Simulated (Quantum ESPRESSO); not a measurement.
# TiSe (P6_3/mmc) in Quantum ESPRESSO: equation of state

Aim: energy against volume of TiSe in PBEsol, for its equilibrium volume and stiffness.

All numbers are computed with Quantum ESPRESSO 7.5; they aren't measurements. Logs are shortened: lines on timing, memory, paths and dates and some standing lists are left out, and cuts for length are marked.

## Step 1: The crystal as given

It takes space group P6_3/mmc (No. 194, hexagonal). Conventional cell: a = 3.559 Å, b = 3.559 Å, c = 6.220 Å, α = 90.00°, β = 90.00°, γ = 120.00°. Se (site symmetry -6m2) is surrounded by 6 Ti at 2.58 Å. Ti (site symmetry -3m) is surrounded by 6 Se at 2.58 Å.

## Step 2: Single point, PBEsol, 16.03 Å³/atom

Contents of pw.in:

```
&CONTROL
  calculation = 'scf'
  prefix = 'pwscf'
  outdir = './tmp'
  pseudo_dir = './pseudo'
  tprnfor = .true.
  tstress = .true.
  disk_io = 'nowf'
/
&SYSTEM
  ibrav = 0
  nat = 4
  ntyp = 2
  ecutwfc = 45
  ecutrho = 360
  nbnd = 26
  occupations = 'smearing'
  smearing = 'fd'
  degauss = 0.00367493
/
&ELECTRONS
  conv_thr = 8d-10
  electron_maxstep = 120
  mixing_beta = 0.5
/
ATOMIC_SPECIES
Se    78.9710 se_pbesol_v1.uspp.F.UPF
Ti    47.8670 ti_pbesol_v1.4.uspp.F.UPF
CELL_PARAMETERS angstrom
   3.4863469609    0.0000000000    0.0000000000
  -1.7431734805    3.0192650346    0.0000000000
   0.0000000000    0.0000000000    6.0930255962
ATOMIC_POSITIONS crystal
Se     0.6666666667    0.3333333333    0.7500000000
Se     0.3333333333    0.6666666667    0.2500000000
Ti     0.0000000000    0.0000000000    0.5000000000
Ti     0.0000000000    0.0000000000    0.0000000000
K_POINTS automatic
9 9 5 0 0 0
```

Potentials or basis: GBRV 1.5 PBEsol.

Command:

```
$ OMP_NUM_THREADS=1 mpirun -n 2 pw.x -nk 2 -in pw.in > pw.out
```

pw.out:

```text
This program is part of the open-source Quantum ESPRESSO suite
     for quantum simulation of materials; please cite
[... 6 lines left out ...]
     using ibrav=0 with symmetry is DISCOURAGED, use correct ibrav instead

     K-points division:     npool     =       2
     Subspace diagonalization in iterative solution of the eigenvalue problem:
     a serial algorithm will be used

     G-vector sticks info
     --------------------
     sticks:   dense  smooth     PW     G-vecs:    dense   smooth      PW
     Sum        1069     547    163                49797    17647    2949

     Using Slab Decomposition

     bravais-lattice index     =            0
     lattice parameter (alat)  =       6.5882  a.u.
     unit-cell volume          =     432.8141 (a.u.)^3
     number of atoms/cell      =            4
     number of atomic types    =            2
     number of electrons       =        36.00
     number of Kohn-Sham states=           26
     kinetic-energy cutoff     =      45.0000  Ry
     charge density cutoff     =     360.0000  Ry
     scf convergence threshold =      8.0E-10
     mixing beta               =       0.5000
     number of iterations used =            8  plain     mixing
     Exchange-correlation= SLA  PW   PSX  PSC
                           (   1   4  10   8   0   0   0)

     celldm(1)=   6.588241  celldm(2)=   0.000000  celldm(3)=   0.000000
     celldm(4)=   0.000000  celldm(5)=   0.000000  celldm(6)=   0.000000

     crystal axes: (cart. coord. in units of alat)
               a(1) = (   1.000000   0.000000   0.000000 )
               a(2) = (  -0.500000   0.866025   0.000000 )
               a(3) = (   0.000000   0.000000   1.747682 )

     reciprocal axes: (cart. coord. in units 2 pi/alat)
               b(1) = (  1.000000  0.577350 -0.000000 )
               b(2) = (  0.000000  1.154701  0.000000 )
               b(3) = (  0.000000 -0.000000  0.572186 )

     PseudoPot. # 1 for Se read from file:
     se_pbesol_v1.uspp.F.UPF
     Pseudo is Ultrasoft + core correction, Zval =  6.0
     Generated by new atomic code, or converted to UPF format
     Using radial grid of  877 points,  6 beta functions with:
                l(1) =   0
                l(2) =   0
                l(3) =   1
                l(4) =   1
                l(5) =   2
                l(6) =   2
     Q(r) pseudized with  8 coefficients,  rinner =    1.300   1.300   1.300
                                                       1.300   1.300

     PseudoPot. # 2 for Ti read from file:
     ti_pbesol_v1.4.uspp.F.UPF
     Pseudo is Ultrasoft + core correction, Zval = 12.0
     Generated by new atomic code, or converted to UPF format
     Using radial grid of  851 points,  6 beta functions with:
                l(1) =   0
                l(2) =   0
                l(3) =   1
                l(4) =   1
                l(5) =   2
                l(6) =   2
     Q(r) pseudized with  6 coefficients,  rinner =    1.000   1.000   1.000
                                                       1.000   1.000

     atomic species   valence    mass     pseudopotential
     Se                6.00    78.97100     Se( 1.00)
     Ti               12.00    47.86700     Ti( 1.00)

     24 Sym. Ops., with inversion, found (12 have fractional translation)

   Cartesian axes

     site n.     atom                  positions (alat units)
         1        Se     tau(   1) = (   0.5000000   0.2886751   1.3107614  )
         2        Se     tau(   2) = (  -0.0000000   0.5773503   0.4369205  )
         3        Ti     tau(   3) = (   0.0000000   0.0000000   0.8738410  )
         4        Ti     tau(   4) = (   0.0000000   0.0000000   0.0000000  )

     number of k points=    36  Fermi-Dirac smearing, width (Ry)=  0.0037
                       cart. coord. in units 2pi/alat
        k(    1) = (   0.0000000   0.0000000   0.0000000), wk =   0.0049383
        k(    2) = (   0.0000000   0.0000000   0.1144373), wk =   0.0098765
        k(    3) = (   0.0000000   0.0000000   0.2288746), wk =   0.0098765
        k(    4) = (   0.0000000   0.1283001   0.0000000), wk =   0.0296296
        k(    5) = (   0.0000000   0.1283001   0.1144373), wk =   0.0592593
        k(    6) = (   0.0000000   0.1283001   0.2288746), wk =   0.0592593
[... 28 lines left out ...]
        k(   35) = (   0.3333333   0.5773503   0.1144373), wk =   0.0197531
        k(   36) = (   0.3333333   0.5773503   0.2288746), wk =   0.0197531

     Dense  grid:    49797 G-vectors     FFT dimensions: (  40,  40,  72)

     Smooth grid:    17647 G-vectors     FFT dimensions: (  30,  30,  50)

     Check: negative core charge=   -0.000006

     Initial potential from superposition of free atoms

     starting charge      33.9998, renormalised to      36.0000

     negative rho (up, down):  1.628E-03 0.000E+00
     Starting wfcs are   28 randomized atomic wfcs

     Self-consistent Calculation

     iteration #  1     ecut=    45.00 Ry     beta= 0.50
     Davidson diagonalization with overlap
     ethr =  1.00E-02,  avg # of iterations =  3.1

     Threshold (ethr) on eigenvalues was too large:
     Diagonalizing with lowered threshold

     Davidson diagonalization with overlap
     ethr =  6.76E-04,  avg # of iterations =  2.0

     negative rho (up, down):  1.508E-03 0.000E+00

     total energy              =    -325.15701545 Ry
     estimated scf accuracy    <       0.26363975 Ry

     iteration #  2     ecut=    45.00 Ry     beta= 0.50
     Davidson diagonalization with overlap
     ethr =  7.32E-04,  avg # of iterations =  3.9

     negative rho (up, down):  1.330E-03 0.000E+00

     total energy              =    -325.20118135 Ry
     estimated scf accuracy    <       0.11560447 Ry

     iteration #  3     ecut=    45.00 Ry     beta= 0.50
     Davidson diagonalization with overlap
     ethr =  3.21E-04,  avg # of iterations =  2.7

     negative rho (up, down):  1.212E-03 0.000E+00

     total energy              =    -325.22744843 Ry
     estimated scf accuracy    <       0.00654109 Ry

     iteration #  4     ecut=    45.00 Ry     beta= 0.50
     Davidson diagonalization with overlap
     ethr =  1.82E-05,  avg # of iterations =  3.0

     negative rho (up, down):  1.144E-03 0.000E+00

     total energy              =    -325.22830330 Ry
     estimated scf accuracy    <       0.00032622 Ry

     iteration #  5     ecut=    45.00 Ry     beta= 0.50
     Davidson diagonalization with overlap
     ethr =  9.06E-07,  avg # of iterations =  4.6

     negative rho (up, down):  1.129E-03 0.000E+00

     total energy              =    -325.22840749 Ry
     estimated scf accuracy    <       0.00010773 Ry

     iteration #  6     ecut=    45.00 Ry     beta= 0.50
     Davidson diagonalization with overlap
     ethr =  2.99E-07,  avg # of iterations =  3.2
[... 6 lines left out ...]
     iteration #  7     ecut=    45.00 Ry     beta= 0.50
     Davidson diagonalization with overlap
     ethr =  1.76E-09,  avg # of iterations = 10.0

     negative rho (up, down):  1.124E-03 0.000E+00

     total energy              =    -325.22843608 Ry
     estimated scf accuracy    <       0.00000040 Ry

     iteration #  8     ecut=    45.00 Ry     beta= 0.50
     Davidson diagonalization with overlap
     ethr =  1.12E-09,  avg # of iterations =  2.0

     negative rho (up, down):  1.124E-03 0.000E+00

     total energy              =    -325.22843614 Ry
     estimated scf accuracy    <          2.9E-09 Ry

     iteration #  9     ecut=    45.00 Ry     beta= 0.50
     Davidson diagonalization with overlap
     ethr =  8.19E-12,  avg # of iterations =  7.1

     negative rho (up, down):  1.124E-03 0.000E+00

     total energy              =    -325.22843615 Ry
     estimated scf accuracy    <          1.2E-09 Ry

     iteration # 10     ecut=    45.00 Ry     beta= 0.50
     Davidson diagonalization with overlap
     ethr =  3.23E-12,  avg # of iterations =  2.0

     negative rho (up, down):  1.124E-03 0.000E+00

     End of self-consistent calculation

          k = 0.0000 0.0000 0.0000 (  2203 PWs)   bands (ev):

   -43.1129 -43.0849 -19.6660 -19.5287 -19.5287 -19.4970 -19.4970 -19.3632
    -2.2852  -0.6797   5.9525   9.5239   9.5239  11.6552  11.8212  12.3481
    12.3481  13.3873  13.3873  13.4287  13.4287  15.2061  15.2061  16.5165
    17.2975  17.9019

          k = 0.0000 0.0000 0.1144 (  2167 PWs)   bands (ev):

   -43.1102 -43.0876 -19.6377 -19.5256 -19.5256 -19.5000 -19.5000 -19.3928
    -2.1638  -0.8820   6.3634   9.6671   9.6671  10.4234  11.6520  11.6520
    12.6968  13.4981  13.4981  14.0936  14.0936  15.1855  15.1855  15.7252
    17.9849  17.9849

          k = 0.0000 0.0000 0.2289 (  2190 PWs)   bands (ev):

   -43.1032 -43.0946 -19.5631 -19.5177 -19.5177 -19.5080 -19.5080 -19.4695
    -1.8236  -1.3436   7.4381   8.8863  10.0900  10.0900  10.7706  10.7706
    13.5836  13.8043  13.8043  14.1909  14.1909  14.6116  15.9273  15.9273
    17.0859  17.0859

          k = 0.0000 0.1283 0.0000 (  2192 PWs)   bands (ev):

   -43.1116 -43.0837 -19.6611 -19.5446 -19.5322 -19.5100 -19.4999 -19.3612
    -2.1316  -0.6552   6.1578   9.2590   9.5336  10.9232  11.0459  11.7207
    12.0748  13.5767  13.7680  13.9586  14.0730  15.1805  15.3311  16.5089
    17.2427  18.0056

          k = 0.0000 0.1283 0.1144 (  2175 PWs)   bands (ev):

   -43.1089 -43.0864 -19.6331 -19.5414 -19.5291 -19.5133 -19.5030 -19.3905
    -2.0175  -0.8360   6.5212   9.3968   9.6672  10.0633  10.8383  11.3454
    12.7443  13.5765  13.7747  14.1126  14.3999  15.2109  15.2750  15.8684
    17.2607  17.7972

          k = 0.0000 0.1283 0.2289 (  2185 PWs)   bands (ev):

   -43.1020 -43.0934 -19.5597 -19.5330 -19.5215 -19.5210 -19.5111 -19.4662
    -1.6994  -1.2555   7.4706   8.7354   9.7897  10.0563  10.3467  10.6579
    13.4695  13.8252  13.8734  14.1925  14.2184  14.8623  15.6967  16.1143
    16.6680  17.1194

          k = 0.0000 0.2566 0.0000 (  2196 PWs)   bands (ev):

   -43.1083 -43.0807 -19.6488 -19.5846 -19.5429 -19.5410 -19.5071 -19.3563
    -1.7078  -0.5900   6.7321   8.5968   9.1601   9.5180  10.1505  11.0062
    12.0665  13.9786  14.1756  14.1975  14.8346  15.1331  16.1036  16.5174
    16.5765  17.7639
[... 171 lines left out ...]
   -43.0985 -43.0767 -19.6369 -19.5968 -19.5938 -19.5864 -19.5522 -19.3723
    -0.5029  -0.4133   6.8244   7.4601   8.3341   8.7211   8.9770   9.2395
    13.3568  13.7661  14.3426  15.0013  15.1757  15.5444  15.6711  16.4898
    17.1299  17.4013

          k = 0.2222 0.5132 0.2289 (  2212 PWs)   bands (ev):

   -43.0918 -43.0834 -19.6239 -19.6080 -19.5761 -19.5630 -19.5271 -19.4420
    -0.4720  -0.4378   6.9679   7.1839   8.4959   8.7815   9.1032   9.1102
    13.3109  13.4398  14.5994  15.0709  15.2420  15.4373  15.6855  16.1300
    17.5888  17.8833

          k = 0.3333 0.5774 0.0000 (  2217 PWs)   bands (ev):

   -43.1004 -43.0735 -19.6211 -19.6211 -19.6189 -19.5729 -19.5729 -19.3445
    -0.3856  -0.3856   7.1196   7.4970   7.4970   8.7793   8.7793   9.3247
    14.0709  14.2816  14.2816  14.4859  14.4859  15.5283  16.4250  16.4250
    16.8385  16.8385

          k = 0.3333 0.5774 0.1144 (  2214 PWs)   bands (ev):

   -43.0979 -43.0761 -19.6166 -19.6166 -19.5932 -19.5775 -19.5775 -19.3712
    -0.3846  -0.3846   7.2914   7.4327   7.4327   8.8827   8.8827   9.0556
    13.9074  13.9074  14.1976  14.8796  14.8796  15.4009  16.1770  16.1770
    17.2377  17.2377

          k = 0.3333 0.5774 0.2289 (  2208 PWs)   bands (ev):

   -43.0911 -43.0828 -19.6049 -19.6049 -19.5892 -19.5892 -19.5253 -19.4406
    -0.3830  -0.3830   7.3431   7.3431   7.7689   8.4316   9.0392   9.0392
    13.5976  13.5976  14.5479  15.0164  15.3512  15.3512  15.7970  15.7970
    17.9420  17.9420

     the Fermi energy is    13.9058 ev

!    total energy              =    -325.22843615 Ry
     estimated scf accuracy    <          1.4E-10 Ry
     smearing contrib. (-TS)   =      -0.00223689 Ry
     internal energy E=F+TS    =    -325.22619926 Ry

     The total energy is F=E-TS. E is the sum of the following terms:
     one-electron contribution =     -84.17718429 Ry
     hartree contribution      =      59.03518203 Ry
     xc contribution           =     -95.26269861 Ry
     ewald contribution        =    -204.82149839 Ry

     convergence has been achieved in  10 iterations

     negative rho (up, down):  1.124E-03 0.000E+00

     Forces acting on atoms (cartesian axes, Ry/au):

     atom    1 type  1   force =    -0.00000000    0.00000000    0.00000000
     atom    2 type  1   force =     0.00000000   -0.00000000   -0.00000000
     atom    3 type  2   force =     0.00000000    0.00000000   -0.00000000
     atom    4 type  2   force =    -0.00000000    0.00000000   -0.00000000

     Total force =     0.000000     Total SCF correction =     0.000000

     Computing stress (Cartesian axis) and pressure

     negative rho (up, down):  1.124E-03 0.000E+00
          total   stress  (Ry/bohr**3)                   (kbar)     P=       79.27
   0.00023787   0.00000000   0.00000000           34.99        0.00        0.00
   0.00000000   0.00023787   0.00000000            0.00       34.99        0.00
   0.00000000   0.00000000   0.00114085            0.00        0.00      167.83

=------------------------------------------------------------------------------=
   JOB DONE.
=------------------------------------------------------------------------------=
```

It took 25 s on 2 MPI ranks of Arm Neoverse V2, shared host; peak memory 0.3 GiB.

Results:

```
Free energy            : -4424.9583 eV
Pressure               : 7.9 GPa
Band gap on the k mesh : none (metal or under the smearing width)
```

## Step 3: Single point, PBEsol, 16.38 Å³/atom

pw.in: that of step 2 with these lines changed.

```diff
@@ -29,5 +29,5 @@
 CELL_PARAMETERS angstrom
-   3.4863469609    0.0000000000    0.0000000000
-  -1.7431734805    3.0192650346    0.0000000000
-   0.0000000000    0.0000000000    6.0930255962
+   3.5108995090    0.0000000000    0.0000000000
+  -1.7554497545    3.0405281650    0.0000000000
+   0.0000000000    0.0000000000    6.1359356409
 ATOMIC_POSITIONS crystal
```

Potentials or basis: GBRV 1.5 PBEsol.

Command:

```
$ OMP_NUM_THREADS=1 mpirun -n 2 pw.x -nk 2 -in pw.in > pw.out
```

It took 26 s on 2 MPI ranks of Arm Neoverse V2, shared host; peak memory 0.32 GiB.

Results (log left out):

```yaml
Free_energy: -4425.0121 eV
Pressure: 4.7 GPa
Band_gap_on_the_k_mesh: none (metal or under the smearing width)
```

## Step 4: Single point, PBEsol, 16.72 Å³/atom

pw.in: that of step 3 with these lines changed.

```diff
@@ -29,5 +29,5 @@
 CELL_PARAMETERS angstrom
-   3.5108995090    0.0000000000    0.0000000000
-  -1.7554497545    3.0405281650    0.0000000000
-   0.0000000000    0.0000000000    6.1359356409
+   3.5351133742    0.0000000000    0.0000000000
+  -1.7675566871    3.0614979874    0.0000000000
+   0.0000000000    0.0000000000    6.1782537757
 ATOMIC_POSITIONS crystal
```

Command:

```
$ OMP_NUM_THREADS=1 mpirun -n 2 pw.x -nk 2 -in pw.in > pw.out
```

Run time: 26 s. Hardware: 2 MPI ranks of Arm Neoverse V2, shared host; peak memory 0.32 GiB.

It converged, with:

| Item | Value |
| --- | --- |
| Free energy | -4425.0403 eV |
| Pressure | 1.9 GPa |
| Band gap on the k mesh | none (metal or under the smearing width) |

## Step 5: Single point, PBEsol, 17.06 Å³/atom

pw.in: that of step 4 with these lines changed.

```diff
@@ -29,5 +29,5 @@
 CELL_PARAMETERS angstrom
-   3.5351133742    0.0000000000    0.0000000000
-  -1.7675566871    3.0614979874    0.0000000000
-   0.0000000000    0.0000000000    6.1782537757
+   3.5590000000    0.0000000000    0.0000000000
+  -1.7795000000    3.0821844121    0.0000000000
+   0.0000000000    0.0000000000    6.2200000000
 ATOMIC_POSITIONS crystal
```

Command:

```
$ OMP_NUM_THREADS=1 mpirun -n 2 pw.x -nk 2 -in pw.in > pw.out
```

Run time: 28 s. Hardware: 2 MPI ranks of Arm Neoverse V2, shared host; peak memory 0.32 GiB.

The run converged. Its results:

```yaml
Free_energy: -4425.0454 eV
Pressure: -0.7 GPa
Band_gap_on_the_k_mesh: none (metal or under the smearing width)
```

(Continued in part 2 of 2.)
